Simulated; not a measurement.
## Property card for W$_{2}$C

These are results of DFT PBE, scalar-relativistic, plane waves, PAW, not measurements.

Settings: cutoff 420 eV, Γ-centred mesh 8×8×12 on the computed 6-atom cell, Gaussian smearing of 0.10 eV; no spin polarisation.

The structure is relaxed at this level of theory with its symmetry kept. Whether it is the stable form of this composition wasn't checked.

```
W C
1.0
     4.71472    0.00000    0.00000
     0.00000    5.28550    0.00000
     0.00000    0.00000    3.03289
W C
4 2
Cartesian
  1.2188 0.8410 1.5164
  3.5762 1.8017 0.0000
  1.1386 3.4838 0.0000
  3.4959 4.4445 1.5164
  0.0000 0.0000 0.0000
  2.3574 2.6427 1.5164
```

**Question.** Formation energy from the elements' standard states (uncorrected)?

**Answer.** -0.024 eV/atom.

**Question.** Density of states at the Fermi level?

**Answer.** 3.13 states/eV per cell.

**Question.** Löwdin character within 0.5 eV of the Fermi level?

**Answer.** W 5d 88 %, C 2p 7 %.

**Question.** Bader charges (e)?

**Answer.** W (4 in the cell) 0.84, C (2 in the cell) -1.69.

Spin-orbit coupling is left out, which matters for the bands of heavy elements.

Timing: 3 timed runs behind this took 2.5 s to 6.2 min of wall time each, on one thread of Intel Xeon at 2.5 GHz (Skylake/Cascade Lake), where recorded. For example: PBE single point, 6.2 min. Some hosts were shared, so the times are rough. The program was a development build.
